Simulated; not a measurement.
## AlGaN2: the effect of target pressure

AlGaN2:

```
Ga Al N
1.0
     3.14528    0.00000    0.00000
    -1.57264    2.72389    0.00000
     0.00000    0.00000    5.09689
Ga Al N
1 1 2
Direct
  0.66667 0.33333 0.49717
  0.00000 0.00000 0.99926
  0.00000 0.00000 0.62816
  0.66667 0.33333 0.11180
```

The cell comes from a database or a generator and needn't be the stable form of this composition.

Alike in all runs:

| Quantity | Value |
| --- | --- |
| Program | unnamed code |
| Task | relaxation of cell and atoms |
| Functional | PBEsol |
| Potentials or basis | built-in PAW |
| Cutoff | 420 eV (not typed: the program's choice for these potentials) |
| k mesh | 10 × 10 × 5 |
| Occupations | fermi-dirac, width 0.05 eV |
| Spin | no spin polarisation |

Each run relaxes the cell or the atoms first.

```csv
target pressure,relaxed volume (Å³/atom),gap on the mesh (eV)
0 GPa,10.93,2.82
2 GPa,10.82,2.89
5 GPa,10.66,2.99
10 GPa,?,?
20 GPa,10.03,3.44
30 GPa,9.69,3.69
```

Question: What does the run with target pressure 10 GPa give?

Answer: Relaxed volume 10.43 Å³/atom; gap on the mesh 3.15 eV.

Worked out: In Murnaghan's law V^(-B') rises as a straight line in P. The other rows fit best with B' = 4.1, V0 = 10.93 Å³/atom and B0 = 193 GPa, which gives 10.43 Å³/atom at 10 GPa, against the run's 10.43. A parabola through the other rows of the gap on the mesh, of slope 0.031 eV per GPa there, gives 3.15 eV, against the run's 3.15.

Caveats: odd divisions of the mesh miss points on the zone boundary, where band edges often lie, so the gap on the mesh can be too wide; the plane-wave basis is chosen anew once the cell has moved, so the energies of steps on either side of that aren't comparable; the PAW data sets come from PBE, with cores solved anew for the run's functional, which leaves a small shift of forces and pressure.

Run times: 6 timed runs behind this (PBEsol cell relaxation; inputs of 4 atoms) needed 8.4 to 17 s of wall time each (median 15 s), on 2 threads of Arm Neoverse V2. Launch command: `dft run input.yaml --threads 2 --pin off --max-ram 5632MiB --backend cpu --events-out ev --progress --plain --runs-dir out`. The hosts were shared, and the program was a development build.
